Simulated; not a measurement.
## Density of states of BaZn$_{2}$P$_{2}$

```cif
data_structure
_symmetry_space_group_name_H-M 'P 1'
_symmetry_Int_Tables_number 1
_cell_length_a 7.1987
_cell_length_b 7.1987
_cell_length_c 7.1987
_cell_angle_alpha 147.581
_cell_angle_beta 147.581
_cell_angle_gamma 46.504
_cell_volume 106.83
loop_
_atom_site_label
_atom_site_type_symbol
_atom_site_fract_x
_atom_site_fract_y
_atom_site_fract_z
_atom_site_occupancy
Ba1 Ba 0.00000 0.00000 0.00000 1
Zn1 Zn 0.75000 0.25000 0.50000 1
Zn2 Zn 0.25000 0.75000 0.50000 1
P1 P 0.36070 0.36070 0.00000 1
P2 P 0.63930 0.63930 0.00000 1
```

The runs use the primitive cell with vectors (-2.010, 2.010, 6.614), (2.010, -2.010, 6.614), (2.010, 2.010, -6.614) Å, to which the k mesh refers.

The cell is COD entry 7221353, as deposited and not checked against the literature; nothing was relaxed.

Spin–orbit coupling is left out, though it moves levels of the heavy atoms by tenths of an eV or more.

Theory: DFT, PBE, all-electron LAPW, scalar-relativistic.

The runs use a Γ-centred 9×9×12 k mesh, Fermi–Dirac smearing of 0.05 eV, basis error target 1 meV/atom, no spin polarisation; this mesh doesn't keep the crystal's whole symmetry, which leaves small spurious terms.

Task: Where is the centre of the filled Zn 3d states between -14 eV and the top of the filled states?

Result: -7.16 eV from the Fermi level.

Task: Tabulate the density of states.

Result: States per eV and cell, averaged over 0.4 eV, from -11.8 to 4.4 eV, with energies (bin centres) from the Fermi level; empty bins are left out. The partial columns, the largest 3 alone, are projections on Löwdin-orthogonalised atomic shells (those that the program's projection atoms carry: the occupied ones and, for some elements, an empty d or f shell; other empty shells have no column), summed over atoms of an element. Weights on diffuse s and p shells depend on that basis and aren't pure angular character.
| E (eV) | total | Zn 3d | P 3p | P 3s |
| --- | --- | --- | --- | --- |
| -11.7 | 0.11 | 0.00 | 0.00 | 0.05 |
| -11.3 | 0.77 | 0.01 | 0.04 | 0.34 |
| -10.9 | 1.58 | 0.05 | 0.07 | 0.85 |
| -10.5 | 2.26 | 0.17 | 0.07 | 1.53 |
| -10.1 | 5.28 | 0.72 | 0.09 | 3.95 |
| -7.7 | 6.54 | 6.01 | 0.28 | 0.02 |
| -7.3 | 26.88 | 25.66 | 0.69 | 0.17 |
| -6.9 | 16.54 | 15.66 | 0.14 | 0.53 |
| -6.5 | 0.04 | 0.04 | 0.00 | 0.00 |
| -5.3 | 0.50 | 0.02 | 0.28 | 0.04 |
| -4.9 | 3.71 | 0.35 | 1.95 | 0.32 |
| -4.5 | 3.40 | 0.28 | 1.75 | 0.43 |
| -4.1 | 1.30 | 0.08 | 0.69 | 0.20 |
| -3.7 | 0.94 | 0.03 | 0.62 | 0.07 |
| -3.3 | 1.73 | 0.04 | 1.35 | 0.01 |
| -2.9 | 1.95 | 0.06 | 1.56 | 0.01 |
| -2.5 | 3.01 | 0.11 | 2.45 | 0.02 |
| -2.1 | 3.24 | 0.12 | 2.64 | 0.03 |
| -1.7 | 3.34 | 0.13 | 2.74 | 0.05 |
| -1.3 | 2.85 | 0.11 | 2.37 | 0.05 |
| -0.9 | 2.25 | 0.09 | 1.93 | 0.02 |
| -0.5 | 1.62 | 0.07 | 1.43 | 0.01 |
| -0.1 | 0.16 | 0.01 | 0.14 | 0.00 |
| 0.3 | 0.13 | 0.00 | 0.01 | 0.00 |
| 0.7 | 0.38 | 0.00 | 0.02 | 0.00 |
| 1.1 | 1.05 | 0.01 | 0.08 | 0.02 |
| 1.5 | 1.85 | 0.01 | 0.18 | 0.03 |
| 1.9 | 3.43 | 0.02 | 0.36 | 0.09 |
| 2.3 | 4.43 | 0.02 | 0.58 | 0.13 |
| 2.7 | 3.85 | 0.01 | 0.55 | 0.15 |
| 3.1 | 3.82 | 0.01 | 0.41 | 0.10 |
| 3.5 | 2.90 | 0.01 | 0.25 | 0.05 |
| 3.9 | 3.46 | 0.01 | 0.25 | 0.05 |
| 4.3 | 3.67 | 0.01 | 0.26 | 0.04 |

Timing: the run behind this (5 atoms in its input) needed 4.1 min of wall time on 2 threads (processor not recorded). The program was a development build.
